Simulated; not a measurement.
Cu2O (Cuprite): equation of state with r2SCAN+rVV10

**The experiment to reproduce.**

From “Phonons, Nature of Bonding and Their Relation to Anomalous Thermal Expansion Behavior of M2O (M=Au, Ag, Cu)”, 2013, arxiv:1311.4701, for a bulk crystal of Cu2O: bulk modulus 112 GPa.

The system is Cu2O (Cuprite).

```
Cu O
1.0
     4.26000    0.00000    0.00000
     0.00000    4.26000    0.00000
     0.00000    0.00000    4.26000
Cu O
4 2
Direct
  0.75000 0.25000 0.75000
  0.75000 0.75000 0.25000
  0.25000 0.75000 0.75000
  0.25000 0.25000 0.25000
  0.50000 0.50000 0.50000
  0.00000 0.00000 0.00000
```

```yaml
Program: an electronic-structure code
Task: equation of state
Functional: r2SCAN
Dispersion: rVV10
Potentials_or_basis: built-in PAW
Cutoff: 500 eV
Density_cutoff: 2500 eV
k_mesh: 6 × 6 × 6
Occupations: fermi-dirac, width 0.05 eV
Spin: no spin polarisation
```

The equilibrium volume is 12.61 Å³/atom. The bulk modulus is 132 GPa. The pressure derivative of the bulk modulus is 4.7.

Energy against volume, from the lowest point:
```csv
volume (Å³/atom),energy (meV/atom)
12.112,8.74
12.369,1.96
12.627,0.00
12.885,2.39
13.142,8.63
13.400,18.26
13.658,30.97
```

All runs of the series together: 57 s on 2 threads of Arm Neoverse V1, with other jobs on the host.

A measured bulk modulus of Cu2O is 112 GPa (quoted in “Phonons, Nature of Bonding and Their Relation to Anomalous Thermal Expansion Behavior of M2O (M=Au, Ag, Cu)”, 2013, arxiv:1311.4701); the calculated 132 GPa misses it by +18.1 %. The fit is for a static lattice scaled at fixed shape and fixed fractional positions.

Caveat: the PAW data sets were made with another functional, which shifts forces and pressure a little; the run has no spin polarisation.
